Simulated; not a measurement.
**KCrO₂, several self-consistent solutions**

```yaml
crystal:
  lattice:
    - [3.04425, 1.75760, 11.92813]
    - [-1.52212, 0.87880, 5.96407]
    - [0.00000, -1.75760, 5.96407]
  atoms:
    - { symbol: K, position: [0.00000, 0.00000, 0.00000] }
    - { symbol: Cr, position: [0.25000, 0.50000, 0.50000] }
    - { symbol: O, position: [0.11205, 0.22410, 0.22410] }
    - { symbol: O, position: [0.38795, 0.77590, 0.77590] }
    - { symbol: K, position: [0.50000, 0.00000, 0.00000] }
    - { symbol: Cr, position: [0.75000, 0.50000, 0.50000] }
    - { symbol: O, position: [0.61205, 0.22410, 0.22410] }
    - { symbol: O, position: [0.88795, 0.77590, 0.77590] }
```

Method: PBE with U_eff = 3.5 eV on Cr d (all-electron-ortho-atomic projectors), PAW datasets, plane waves to 420 eV, 4×8×8 Γ-centred mesh, fermi-dirac occupations of width 0.050 eV. The atoms are fixed and numbered as listed; spin is collinear, without spin-orbit coupling.

The cycle has several fixed points for this cell. Moments (μB):

```tsv
state	Cr2	Cr6	other atoms together	size of the net moment a cell
A	0.00	0.00	0.00	0.00
B	2.49	-2.49	0.00	0.00
C	2.52	2.52	-0.14	6.00
```

Site moments are taken in small spheres that don't touch (radius about 0.4 of the atom's shortest bond), so those of the magnetic atoms read low, and they needn't add up to the net moment. State A was run without spin polarisation.

Task: Which state has the lowest energy at zero smearing, and how far up are the others?

Result: State C (parallel moments) comes first by a margin too small to trust; B (antiparallel, compensated) lies 0.7 meV above it, A (without moments) lies 748 meV above it, all counted an atom of the cell. The two lowest differ by only 2.8 meV for each atom with a column above, which mesh or functional could overturn.

Task: How much does the cell gain by forming moments?

Result: 748 meV an atom of the cell, or 2993 meV for each Cr atom, against state A, which has none. A run without spin would miss this and give wrong energies and forces. That state isn't the paramagnet, which keeps its moments, so this is no ordering energy, and a U raises it further by its penalty on part-filled orbitals.

The cell is that of a Crystallography Open Database entry, unchanged but doubled along one cell vector so that moments can oppose.

Caveats: only orders that fit this cell and collinear spins were tried, so the true order may need a larger cell or canted moments; atoms and cell are not relaxed, and each state would relax in its own way; the U is a value in common use, not computed for this crystal; the k mesh is coarse, so differences of a few meV are uncertain where a state is a metal; at this level the entry's cell stands at +6 GPa (positive in compression); one start a pattern, so a lower state of the same pattern may exist; the nearest magnetic atoms form triangles, which frustrates antiparallel coupling, so the true order may be non-collinear or need another cell.
